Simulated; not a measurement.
The system is Ge.

```
Ge
1.0
     0.00000    2.82891    2.82891
     2.82891    0.00000    2.82891
     2.82891    2.82891    0.00000
Ge
2
Direct
  0.75000 0.75000 0.75000
  0.50000 0.50000 0.50000
```

Program: an electronic-structure code. Alike in all runs: cell as given.

**Question.** Order these runs on this cell by their pressure, lowest first.
A. level r2SCAN; potentials or basis all-electron LAPW, scalar-relativistic; spin off; k mesh 8 × 8 × 8; cutoff (eV) 316; smearing gaussian 0.05 eV; basis error allowed 0.001 eV/atom; mesh quality not flagged
B. level PBE; potentials or basis all-electron LAPW, scalar-relativistic; spin off; k mesh 4 × 4 × 4; cutoff (eV) 267; smearing fermi-dirac 0.03 eV; basis error allowed 0.004 eV/atom; mesh quality coarse
C. level LDA; potentials or basis all-electron LAPW, relativistic spinors; spin SOC, no magnetisation; k mesh 6 × 6 × 6; cutoff (eV) 317; smearing fermi-dirac 0.05 eV; basis error allowed 0.001 eV/atom; mesh quality coarse

**Answer.** C (-1.1 GPa), A (0.7 GPa), B (4.2 GPa).

Caveats: some runs use coarse meshes; the k mesh is thin for a metal, which can move the energy by tens of meV per atom (some runs).

Run times: 3 timed runs behind this (inputs of 2 atoms) needed 3.8 to 66 s of wall time each, on one thread of Arm Neoverse N1 or Intel Xeon 6975P-C (Granite Rapids). The hosts were shared with other jobs. The program was a development build.
